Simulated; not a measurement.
The system is SnS2.

```
Sn S
1.0
     3.67585    0.00000    0.00000
    -1.83792    3.18338    0.00000
     0.00000    0.00000   12.33895
Sn S
2 4
Cartesian
  1.8379 1.0611 1.5425
  0.0000 2.1223 7.7120
  0.0000 0.0000 6.2508
  0.0000 0.0000 0.0813
  0.0000 2.1223 3.0034
  1.8379 1.0611 9.1728
```

Measurements of this composition are mostly on another form, of space group No. 164.

Base run:

```yaml
Program: an electronic-structure code
Functional: PBEsol
Potentials_or_basis: all-electron LAPW, scalar-relativistic
Cutoff: 216 eV (chosen from the basis error)
Basis_error_allowed: 0.002 eV/atom
k_mesh: 8 × 8 × 3
Occupations: fermi-dirac, width 0.05 eV
Spin: no spin polarisation
```

Its results: band gap on the k mesh 1.32 eV, indirect (least direct gap 1.55 eV); pressure -0.6 GPa; largest force 0.045 eV/Å.

Problem. The run is repeated on the same cell with these changes: functional from PBEsol to LDA. What comes out?

Solution. Band gap on the k mesh 1.22 eV, indirect (least direct gap 1.44 eV); pressure -2.3 GPa; largest force 0.064 eV/Å.

LDA binds more tightly than PBEsol, so the same cell stands under less pressure.

Caveats: spin-orbit coupling is left out, which moves the levels of the heavy elements; this functional lacks dispersion, which binds the layers, so the pressure and a relaxed spacing across them are unreliable (some runs).

Wall-clock times with 6 atoms in the input: PBEsol band structure, 21 s; LDA band structure, 21 s. They ran on 4 threads of Arm Neoverse V2. Launch command: `dft run input.yaml --threads 4 --pin off --max-ram 12288MiB --backend cpu --events-out ev --progress --plain --runs-dir out`. This isn't a like-for-like benchmark. The hosts were shared with other jobs. The program was a development build.
